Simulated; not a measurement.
Runs of the program on CrB2. Symmetry: P6/mmm, No. 191, hexagonal system. Conventional cell: a = 2.970 Å, b = 2.970 Å, c = 3.070 Å, α = 90.00°, β = 90.00°, γ = 120.00°. Cr (site symmetry 6/mmm) is surrounded by 12 B at 2.30 Å. B (site symmetry -6m2) has 3 B at 1.71 Å as nearest neighbours.

```tsv
level	gap on the mesh (eV)	pressure (GPa)	moment (μB)	relaxed volume (Å³/atom)
BLYP+D3(BJ)	none	0.0	1.05	7.46
RPBE+D3(BJ)	none	0.0	0.45	6.86
PBEsol+D4	none	0.0	0.45	(b)
PBEsol+D3(BJ)	none	0.0	(a)	7.19
BLYP+D4	-	0.0	1.02	7.42
```

Alike in all rows: task relaxation of cell and atoms; potentials or basis built-in PAW; spin collinear, ferromagnetic start; cell relaxed; k mesh 10 × 10 × 9; cutoff (eV) 420; smearing fermi-dirac 0.05 eV.

Question: Estimate the missing entries.

Answer: (a) 0.44; (b) 7.22.

Caveats: the plane-wave basis is chosen anew once the cell has moved, so the energies of steps on either side of that aren't comparable; a cell with one magnetic atom can't hold antiferromagnetic order, which such compounds often take; the PAW data sets come from PBE, with cores solved anew for the run's functional, which leaves a small shift of forces and pressure; pairwise dispersion overbinds metals, which lowers pressure and volume (some runs); the volume moved by -12 % from the deposited cell, more than functionals usually miss (some runs).

A gap of «none» marks a metal or a gap under the smearing width.

Runs at the PBE level aren't shown here.

Wall-clock times with 3 atoms in the input: PBEsol+D3(BJ) cell relaxation, 6.6 s; RPBE+D3(BJ) cell relaxation, 7.3 s; PBEsol+D4 cell relaxation, 8.5 s; BLYP+D3(BJ) cell relaxation, 11 s; BLYP+D4 cell relaxation, 12 s. They ran on 2 threads of AMD EPYC 9R45 (Zen 5) or Intel Xeon Platinum 8488C (Sapphire Rapids). This isn't a like-for-like benchmark. The hosts were shared, so the times are rough. The program was a development build.
